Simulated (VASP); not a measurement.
Set up this calculation in VASP 6.6.1, as the native input.

```
Task                   : single point
Functional             : PBE
Potentials or basis    : VASP PAW PBE potentials, release 64 (Zr_sv, H)
Cutoff                 : 520 eV
k mesh                 : 8 × 8 × 8
Occupations            : gaussian, width 0.1 eV
Spin                   : no spin polarisation
Dipole correction      : no
Further INCAR settings : ALGO = Normal; EDIFF = 1e-07; NBANDS = 14
```

The structure of ZrH2 lies in POSCAR:

```
ZrH2
1.0
    0.0000000000      2.4092250000      2.4092250000
    2.4092250000      0.0000000000      2.4092250000
    2.4092250000      2.4092250000      0.0000000000
Zr H
1 2
Direct
    0.0000000000      0.0000000000      0.0000000000
    0.7500000000      0.7500000000      0.7500000000
    0.2500000000      0.2500000000      0.2500000000
```

The cell is a database's computed one.

These files were run (other wordings do the same):

INCAR

```
PREC     = Accurate       # precision mode
ENCUT    = 520            # plane-wave cutoff, eV
EDIFF    = 1E-7           # SCF threshold, eV
ISMEAR   = 0              # smearing method
SIGMA    = 0.1            # smearing width, eV
LREAL    = False          # projectors in reciprocal space
LASPH    = True           # aspherical terms in the spheres
NELM     = 60             # most SCF steps
ALGO     = Normal         # electronic algorithm
ISIF     = 2              # what is computed and relaxed
LWAVE    = False          # write WAVECAR
LCHARG   = False          # write CHGCAR
GGA      = PE             # functional
NBANDS   = 14             # bands
```

KPOINTS

```
regular mesh
0
Gamma
  8 8 8
```

Potentials or basis: VASP PAW PBE potentials, release 64 (Zr_sv, H).

The run is started by

```sh
$ cat potpaw_PBE.64/Zr_sv/POTCAR potpaw_PBE.64/H/POTCAR > POTCAR
$ mpirun -np 1 vasp_std > vasp.out
```

It gave:

```
Pressure               : -0.9 GPa
Band gap on the k mesh : none (metal or under the smearing width)
```

Run time: 18 s on 1 thread of AMD EPYC 7R43 64-Core Processor (Zen 3) (shared host), peak memory 0.12 GiB.
